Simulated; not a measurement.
Runs of the program on AlP. Symmetry: F-43m, No. 216, cubic system. Conventional cell: a = 5.451 Å, b = 5.451 Å, c = 5.451 Å, α = 90.00°, β = 90.00°, γ = 90.00°. P (site symmetry -43m) is surrounded by 4 Al at 2.36 Å. Al (site symmetry -43m) has 4 P at 2.36 Å as nearest neighbours.

| screening (1/Å) | gap on the mesh (eV) | pressure (GPa) |
| --- | --- | --- |
| 0.15 | 2.41 | 1.6 |
| 0.2 | 2.28 | 1.6 |
| 0.4 | 1.95 | 2.0 |
| 0.3 | 2.09 | 1.8 |
| 0.6 | (c) | (b) |
| 0.1 | 2.57 | (a) |

Alike in all rows: task single point; level HSE06 form with a typed share of exact exchange; potentials or basis built-in PAW; no spin polarisation; cell as given; k mesh 4 × 4 × 4; cutoff (eV) 420; smearing fermi-dirac 0.05 eV; the mesh is coarse, so values aren't converged.

**Question.** Estimate the missing entries.

**Answer.** (a) 1.5; (b) 2.4; (c) 1.78.

Caveats: all runs use coarse meshes; the PAW data sets come from PBE, with cores solved anew for the run's functional, which leaves a small shift of forces and pressure; the thresholds are loose for stress.

A k mesh can miss the band edges.

Cost: 6 timed runs behind this (inputs of 2 atoms) took 7.8 to 8.4 s of wall time each (median 8.2 s), on 2 threads of Intel Xeon at 2.7 GHz. Launch command: `dft run input.yaml --threads 2 --pin off --max-ram 5632MiB --backend cpu --events-out ev --progress --plain --runs-dir out`. The hosts were shared, and the program was a development build.
